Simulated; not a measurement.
# HF: single points about a listed cell, part 2 of 2

How do energy, forces, pressure and gap of HF change under random distortions, further strains and shifts, swapped elements, distortions that keep the symmetry? Each case is one self-consistent run.

DFT PBEsol, scalar-relativistic, plane waves, PAW. Earlier steps stand in the parts before.

**6. Changed: xc_grid 1**

File input.yaml:

```yaml
crystal:
  lattice:
    - [2.2530281848, -3.0000242517, 0.0]
    - [2.2530281848, 3.0000242517, 0.0]
    - [0.0, 0.0, 6.8777508935]
  atoms:
    - { symbol: H, position: [0.4987297048, 0.5012702952, 0.4201855513] }
    - { symbol: H, position: [0.5012702952, 0.4987297048, 0.9201855513] }
    - { symbol: Cl, position: [0.7464000601, 0.2535999399, 0.4178144487] }
    - { symbol: Cl, position: [0.2535999399, 0.7464000601, 0.9178144487] }
basis:
  ecutwfc: 420
  xc_grid: 1
kpoints:
  mp_grid: { grid: [6, 6, 4] }
hamiltonian:
  xc: pbesol
scf:
  occupations: { method: gaussian, width: 0.02 }
output:
  forces: true
  eigenvalues: true
  stress: true
```

Run with:

```bash
> dft run input.yaml --threads 1 --pin off --max-ram 1331MiB --backend cpu --events-out ev --progress --plain --runs-dir out
```

What it wrote, shortened:

```text
Warning: RAYON_NUM_THREADS=1 ignored (pool sized by the plan → 1); use --threads N
[...]
Pseudopotentials: kind: paw
Pseudopotential: H, paw, valence charge 1, recommended cutoff 420 eV (normal), H.paw
Pseudopotential: Cl, paw, valence charge 7, recommended cutoff 420 eV (normal), Cl.paw
Functional definition: PBEsol
[...]
Crystal: 4 atoms, lattice volume = 92.975 Å³
Basis set: ecut = 420 eV, 1819 PW (Γ)
Bands: 12, of which v1, the nominal top of the filled ones, is band 8 counted from 1 (7 counted from 0)
Symmetry: 4 space group operations
Space group: Cmc21 (ITA 36), of the structure as read, at distance tolerance 4.5e-5 Å
k-points: 39 of 144 (time reversal used)
[...]
SCF iter   1: F=—  HF=-2154.059537 eV  |F-HF|=—  |Δ(HF+E_count)|=         —  Δρ=3.63e-3  dr2=9.97e-3  ethr=1.77e-3  ⟨swp⟩=7.5  Hψ=3240  notcnv=0
[...]
SCF iter   6: F=-2154.057844 eV  HF=-2154.057844 eV  |F-HF|=3.07e-9  |Δ(HF+E_count)|=   4.65e-7  Δρ=2.04e-6  dr2=2.37e-9  ethr=6.25e-10  ⟨swp⟩=5.2  Hψ=2241  notcnv=0
[...]
SCF converged after 6 iterations
Free energy (F): -2154.057844 eV
[...]
E sigma→0 (E₀):  -2154.057844 eV
Fermi energy:    -0.439999 eV
[...]
--- Forces (eV/Å), atoms counted from 1 ---
  atom   1  H      0.00000000    -2.98358389    -0.03272954
  atom   2  H     -0.00000000     2.98358389    -0.03272954
  atom   3  Cl    -0.00000000     3.00273619     0.03272809
  atom   4  Cl     0.00000000    -3.00273619     0.03272809
[...]
--- Stress (GPa, compression-positive) ---
       -1.058316       0.000000       0.000000
        0.000000     -16.564778       0.000000
        0.000000       0.000000       0.002599
  P = ⅓ Tr σ = -5.8735 GPa (-58.735 kbar)
--- Band table (eV; the first three rows and the last of 39) ---
  k-point 0: bands = ["-15.9410", "-15.7960", "-5.3023", "-5.2239", "-3.7898", "-2.6988", "-2.6026", "-2.4875", "1.6075", "2.0960", "6.2285", "7.4736"]
[...]
```

Run time: 5.3 s. Hardware: 1 thread of an Arm CPU, shared host; peak memory 0.33 GiB.

```csv
run,ending,energy change,pressure (GPa),gap (eV),force (eV/Å),cycles,time
step 5,converged,0,-5.9,4.09,3.00,6,5.7 s
variant,converged,0.0 meV/atom,-5.9,4.09,3.00,6,5.3 s
```

Changing the numerical grids leaves the energy as it was (0.0 meV/atom).

**7. A random distortion, cell strained**

The change: strain xx, yy, zz, yz, xz, xy = -0.1, -0.3, -0.5, +0.0, +0.0, +0.5 %; atoms moved by 0.10 Å root mean square, at most 0.15 Å.

File input.yaml:

```yaml
crystal:
  lattice:
    - [1.6566922165, -2.2176440915, 0.0006299631]
    - [1.6790121365, 2.2343317915, -0.0002628337]
    - [0.0005699056, -0.001036192, 5.1528273872]
  atoms:
    - { symbol: H, position: [0.5551898407, 0.4627395325, 0.4313824182] }
    - { symbol: H, position: [0.4436871442, 0.5283641271, 0.9809427314] }
    - { symbol: F, position: [0.7438510848, 0.2619675721, 0.3793292028] }
    - { symbol: F, position: [0.2572719303, 0.7469287684, 0.8843437175] }
basis:
  ecutwfc: 420
kpoints:
  mp_grid: { grid: [8, 8, 6] }
hamiltonian:
  xc: pbesol
scf:
  occupations: { method: gaussian, width: 0.02 }
output:
  forces: true
  stress: true
  eigenvalues: true
```

Run with:

```bash
> dft run input.yaml --threads 1 --pin off --max-ram 1331MiB --backend cpu --events-out ev --progress --plain --runs-dir out
```

What it wrote, shortened:

```text
Warning: RAYON_NUM_THREADS=1 ignored (pool sized by the plan → 1); use --threads N
[...]
Pseudopotentials: kind: paw
Pseudopotential: H, paw, valence charge 1, recommended cutoff 420 eV (normal), H.paw
Pseudopotential: F, paw, valence charge 7, recommended cutoff 420 eV (normal), F.paw
Functional definition: PBEsol
[...]
Crystal: 4 atoms, lattice volume = 38.260 Å³
Basis set: ecut = 420 eV, 763 PW (Γ), exchange–correlation on 40×40×72 points (8 copies of the dense FFT grid, shifted against one another)
Bands: 12, of which v1, the nominal top of the filled ones, is band 8 counted from 1 (7 counted from 0)
Symmetry: 1 space group operations
Space group: P1 (ITA 1), of the structure as read, at distance tolerance 3.4e-5 Å
k-points: 196 of 384 (time reversal used)
[...]
SCF iter   1: F=—  HF=-1632.467906 eV  |F-HF|=—  |Δ(HF+E_count)|=         —  Δρ=8.49e-3  dr2=1.41e-2  ethr=1.77e-3  ⟨swp⟩=5.3  Hψ=12928  notcnv=0
[...]
SCF iter   6: F=-1632.463759 eV  HF=-1632.463759 eV  |F-HF|=9.69e-8  |Δ(HF+E_count)|=   3.10e-7  Δρ=2.18e-5  dr2=5.49e-8  ethr=6.25e-10  ⟨swp⟩=5.4  Hψ=11033  notcnv=0
[...]
SCF converged after 6 iterations
Free energy (F): -1632.463759 eV
[...]
E sigma→0 (E₀):  -1632.463759 eV
Fermi energy:    -0.268705 eV
[...]
--- Forces (eV/Å), atoms counted from 1 ---
  atom   1  H      0.05082151     2.14482452     0.84309472
  atom   2  H      0.17001037     2.51592033    -1.75623817
  atom   3  F     -0.04363094    -2.05692774    -0.77857156
  atom   4  F     -0.17720593    -2.60392604     1.69163411
[...]
--- Stress (GPa, compression-positive) ---
       -1.646374      -0.951437       0.449285
       -0.951441      -3.167466       8.018286
        0.449286       8.018264      -2.340192
  P = ⅓ Tr σ = -2.3847 GPa (-23.847 kbar)
--- Band table (eV; the first three rows and the last of 196) ---
  k-point 0: bands = ["-25.3545", "-24.0215", "-7.7248", "-6.8656", "-4.9869", "-4.1183", "-3.6613", "-3.3593", "2.8219", "6.9113", "10.2276", "16.0596"]
[...]
```

Run time: 8.9 s. Hardware: 1 thread of an Arm CPU, shared host; peak memory 0.36 GiB.

**8. A change within a subgroup**

What differs from the listed cell: strain xx, yy, zz, yz, xz, xy = -1.2, -1.6, -4.4, +0.0, +0.0, -0.7 %; atoms moved by 0.03 Å root mean square, at most 0.03 Å.

File input.yaml:

```yaml
crystal:
  lattice:
    - [1.6647435552, -2.2080101184, 0.0]
    - [1.6321118322, 2.183612701, 0.0]
    - [0.0, 0.0, 4.951961568]
  atoms:
    - { symbol: H, position: [0.5590303805, 0.4503899269, 0.4593568756] }
    - { symbol: H, position: [0.4409696195, 0.5496100731, 0.9593568756] }
    - { symbol: F, position: [0.7521316192, 0.2459323714, 0.3786431244] }
    - { symbol: F, position: [0.2478683808, 0.7540676286, 0.8786431244] }
basis:
  ecutwfc: 420
kpoints:
  mp_grid: { grid: [8, 8, 6] }
hamiltonian:
  xc: pbesol
scf:
  occupations: { method: gaussian, width: 0.02 }
output:
  forces: true
  stress: true
  eigenvalues: true
  populations: true
```

Run with:

```bash
> dft run input.yaml --threads 1 --pin off --max-ram 1331MiB --backend cpu --events-out ev --progress --plain --runs-dir out
```

What it wrote, shortened:

```text
Warning: RAYON_NUM_THREADS=1 ignored (pool sized by the plan → 1); use --threads N
[...]
Pseudopotentials: kind: paw
Pseudopotential: H, paw, valence charge 1, recommended cutoff 420 eV (normal), H.paw
Pseudopotential: F, paw, valence charge 7, recommended cutoff 420 eV (normal), F.paw
Functional definition: PBEsol
[...]
Crystal: 4 atoms, lattice volume = 35.847 Å³
Basis set: ecut = 420 eV, 713 PW (Γ), exchange–correlation on 40×40×72 points (8 copies of the dense FFT grid, shifted against one another)
Bands: 12, of which v1, the nominal top of the filled ones, is band 8 counted from 1 (7 counted from 0)
Symmetry: 2 space group operations
Space group: P21 (ITA 4), of the structure as read, at distance tolerance 3.3e-5 Å
k-points: 136 of 384 (time reversal used)
[...]
SCF iter   1: F=—  HF=-1632.663979 eV  |F-HF|=—  |Δ(HF+E_count)|=         —  Δρ=8.57e-3  dr2=1.26e-2  ethr=1.77e-3  ⟨swp⟩=4.7  Hψ=8558  notcnv=0
[...]
SCF converged after 6 iterations
Free energy (F): -1632.659574 eV
[...]
E sigma→0 (E₀):  -1632.659574 eV
Fermi energy:    0.116191 eV
[...]
--- Forces (eV/Å), atoms counted from 1 ---
  atom   1  H      0.01358315    -0.43411614    -0.27228354
  atom   2  H     -0.01358315     0.43411614    -0.27228354
  atom   3  F     -0.01146174     0.52245021     0.27226585
  atom   4  F      0.01146174    -0.52245021     0.27226585
[...]
--- Stress (GPa, compression-positive) ---
       -1.102058       0.000584       0.000000
        0.000583      -4.302909       0.000000
        0.000000       0.000000       0.009070
  P = ⅓ Tr σ = -1.7986 GPa (-17.986 kbar)
--- Band table (eV; the first three rows and the last of 136) ---
  k-point 0: bands = ["-24.5390", "-24.1892", "-7.2322", "-6.5965", "-4.5507", "-3.4912", "-3.3285", "-3.1786", "3.4110", "7.7099", "11.1453", "17.1442"]
[...]
--- Löwdin populations: 4 sites ---
  site symbol       q [e]
     0      H      0.5107
     1      H      0.5107
     2      F      7.4358
     3      F      7.4358
  spilling = 0.006684 (of n_electrons = 16.000000)
```

It took 7.6 s on 1 thread of an Arm CPU, shared host; peak memory 0.32 GiB.

By site:

```csv
atom,Löwdin electrons
H1,0.51
H2,0.51
F3,7.44
F4,7.44
```

**9. Summary of results**

What follows sums up all 2 parts.

| step | case | energy (meV/atom) | pressure (GPa) | largest force (eV/Å) | gap on the mesh (eV) |
| --- | --- | --- | --- | --- | --- |
| 2 | a random distortion, cell strained | +0.0 | -5.4 | 2.21 | 6.32 |
| 3 | a distortion that keeps the symmetry | +37.4 | 9.4 | 3.75 | 7.10 |
| 5 | substitution of an element, cell strained: F → Cl | n/a | -5.9 | 3.00 | 4.09 |
| 7 | a random distortion, cell strained | +27.1 | -2.4 | 3.11 | 6.18 |
| 8 | a change within a subgroup | -21.9 | -1.8 | 0.59 | 6.59 |

Energies are counted from step 2, with the smearing taken to zero. Other atoms or functionals have another zero of energy (n/a). 

**Reading.** Among the distorted cells of the listed formula and level the gap runs from 6.18 eV to 7.10 eV.

The gaps are Kohn-Sham values of a semilocal functional, not quasiparticle or optical gaps. Such gaps usually fall short of the measured ones.
